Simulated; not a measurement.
A crystal relaxed with r2SCAN in a plane-wave code has space group I4/mmm (No. 139) and a = 3.905 Å, c = 28.145 Å.

```json
{"atom": "Sr", "site": "4e", "x": "0.5000", "y": "0.5000", "z": "0.0685"}
{"atom": "Sr", "site": "4e", "x": "0.0000", "y": "0.0000", "z": "0.2976"}
{"atom": "Xx", "site": "2a", "x": "0.0000", "y": "0.0000", "z": "0.0000"}
{"atom": "Xx", "site": "4e", "x": "0.5000", "y": "0.5000", "z": "0.3599"}
{"atom": "O", "site": "8g", "x": "0.0000", "y": "0.5000", "z": "0.1389"}
{"atom": "O", "site": "4e", "x": "0.5000", "y": "0.5000", "z": "0.2907"}
{"atom": "O", "site": "4c", "x": "0.5000", "y": "0.0000", "z": "0.0000"}
{"atom": "O", "site": "4e", "x": "0.0000", "y": "0.0000", "z": "0.0694"}
```

With r2SCAN the valence top lies at X and the conduction bottom at Γ, 2.26 eV higher; the smallest vertical gap, at Γ, is 2.61 eV. HSE06 gives an indirect gap of 3.36 eV, from X to Γ; the least direct gap is 3.71 eV at Γ. The PBE0 gap is indirect, 4.11 eV (X to Γ), below the direct gap of 4.44 eV at Γ. Meshes: r2SCAN 10×10×10, HSE06 6×6×6, PBE0 6×6×6.

**Question.** Which element is Xx?
A. Hf
B. Ti
C. Sn
D. Zr

**Answer.** B. Xx is Ti: Sr₄Ti₃O₁₀ (I4/mmm) from a database structure. Sr is surrounded by 12 O at 2.74–2.78 Å; Sr is surrounded by 9 O at 2.49–2.77 Å; Ti is surrounded by 6 O at 1.95 Å; Ti is surrounded by 6 O at 1.95–1.99 Å; O is surrounded by 2 Ti at 1.95 Å and 4 Sr at 2.65–2.78 Å; O is surrounded by 1 Ti at 1.95 Å and 5 Sr at 2.49–2.77 Å; O is surrounded by 2 Ti at 1.95 Å and 4 Sr at 2.74 Å; O is surrounded by 2 Ti at 1.95–1.99 Å and 4 Sr at 2.76 Å.

No spin polarisation and no zero-point or thermal motion.

Wall times with 17 atoms in the input: PBE band structure, 8.6 s; r2SCAN single point, 9 s; PBE relaxation, 10 s; r2SCAN relaxation, 23 s; PBE0 single point, 4.3 min; HSE06 single point, 4.4 min. They ran on one NVIDIA H100 GPU, with 4 threads of AMD EPYC 7R13 (Zen 3). Each time covers all that its run computed. The hosts were shared with other jobs. The program was a development build.
